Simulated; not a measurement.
**Bi₂MoO₆: a ladder of calculations**

Cell of run 1: a computed structure from the Materials Project (it need not be an observed phase).

Space group Cmce (No. 64); a = 5.4466, b = 16.8993, c = 5.4640 Å.

```
site  Wyckoff  site symmetry       x       y       z
  Bi       8f            m..  0.5000  0.3266  0.5247
  Mo       4a          2/m..  0.0000  0.0000  0.0000
  O7       8f            m..  0.5000  0.6097  0.0809
  O9       8e            .2.  0.7500  0.7511  0.2500
 O10       8e            .2.  0.7500  0.9798  0.2500
```

One atom of each set is listed; the run and its k-mesh use a cell of 18 atoms with edges of 8.88, 8.88, 5.46 Å.

All runs are DFT with the program (plane waves and PAW, scalar-relativistic unless spin–orbit coupling is named, Γ-centred meshes, Fermi–Dirac smearing where given) in this cell.

Run 1: PBE, atoms as given; 420 eV, 5×5×5 k-points, smearing 0.02 eV.
Run 2: r2SCAN, atoms as given; 500 eV, 5×5×5 k-points, smearing 0.02 eV.
Run 3: PBE, gradients read without the response of the cores, atoms as given; 420 eV, 5×5×5 k-points, smearing 0.02 eV.

| run | Bi V_zz (η) | Mo V_zz (η) | O10 V_zz (η) |
| --- | --- | --- | --- |
| 1 | -24.1 (0.37) | -13.27 (0.17) | -3.37 (0.99) |
| 2 | -27.6 (0.30) | -13.51 (0.18) | 3.69 (0.96) |
| 3 | ? | ? | ? |

V_zz in 10²¹ V/m²; 3 of the 5 sets of like atoms are followed.

Question: Estimate the row of run 3.

Answer: Bi: -23.4 (0.33); Mo: -12.85 (0.18); O10: 3.48 (0.99). It lies nearest to run 1, from whose tensors on these sites it differs by 1.18 at most (largest principal value of the difference, on Bi). Taken one at a time, the functional (r2SCAN with its higher cutoff) moves the tensors on these sites by up to 3.61 (largest principal value of the change, on Bi), the response of the cores by 1.18 (Bi). On some sites the largest principal value moves to another axis from run to run, and the sign of V_zz can flip with it. On O10 η is near 1, so the change of sign is little more than a relabelling of axes.

Leaving out spin–orbit coupling shifts gradients on Bi by a few per cent in wide-gap crystals, and can shift them far more where the calculated gap is small or absent, as here. In runs 1, 2, 3 the gap is small for the k-mesh or the smearing, and small gradients can still move by 0.1 × 10²¹ V/m² or more. In runs 1, 2, 3 the atoms aren't at the calculated equilibrium (largest force 0.58, 0.85, 0.58 eV/Å). The cell isn't the equilibrium one in run 2 (calculated pressure -7 GPa), and the entry's cell may itself be off.

Time and hardware: 3 timed runs behind this (inputs of 18 atoms) took 67 s to 2.3 min of wall time each, on one thread of Arm Neoverse V1. Launch command: `dft run input.yaml --threads 1 --pin off --max-ram 2560MiB --backend cpu --events-out ev --progress --plain --runs-dir out`. The hosts were shared, so the times are rough. The program was a development build.
